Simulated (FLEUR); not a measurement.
**RbH under changes of volume**

One of the cells (27.503 Å³/atom); the others are scaled copies at fixed shape and fractional positions:

```
Rb H
1.0
     0.00000    3.01850    3.01850
     3.01850    0.00000    3.01850
     3.01850    3.01850    0.00000
Rb H
1 1
Direct
  0.00000 0.00000 0.00000
  0.50000 0.50000 0.50000
```

* Program: FLEUR MaX-R8.1 (later development tree)
* Functional: LDA
* Potentials or basis: all-electron
* Basis: FLAPW
* Kmax: 4.1 1/bohr
* k mesh: 8 × 8 × 8
* Occupations: fermi-dirac, width 0.05 eV
* Spin: no spin polarisation

```csv
volume (Å³/atom),energy over the lowest point (meV/atom),gap on the mesh (eV)
25.852,0.00,2.49
26.402,3.36,2.51
27.503,12.22,2.54
28.603,23.48,2.56
29.153,?,?
```

Question: What does the run at 29.153 Å³/atom give?

Answer: Energy over the lowest point 29.86 meV/atom; gap on the mesh 2.57 eV.

Worked out: A Birch-Murnaghan fit of order 2 (a polynomial in V^(-2/3)) to the other rows has no minimum within the range. It gives 29.85 meV/atom at 29.153 Å³/atom, against the run's 29.86. A straight line through the other rows of the gap, of slope 0.689 eV per unit of ln V (its deformation potential), extrapolates to 2.58 eV, against the run's 2.57.

Energies are extrapolated to zero smearing.

A mesh can miss the band edges. Spin-orbit coupling on Rb is left out.

Timing: 5 timed runs behind this (LDA equation of state; inputs of 2 atoms) took 50 to 67 s of wall time each (median 57 s), on one thread of Arm Neoverse N1. Launch command: `inpgen -f crystal.txt -profile fastHighL; fleur_MPI`. The hosts were shared with other jobs, which can slow a run.
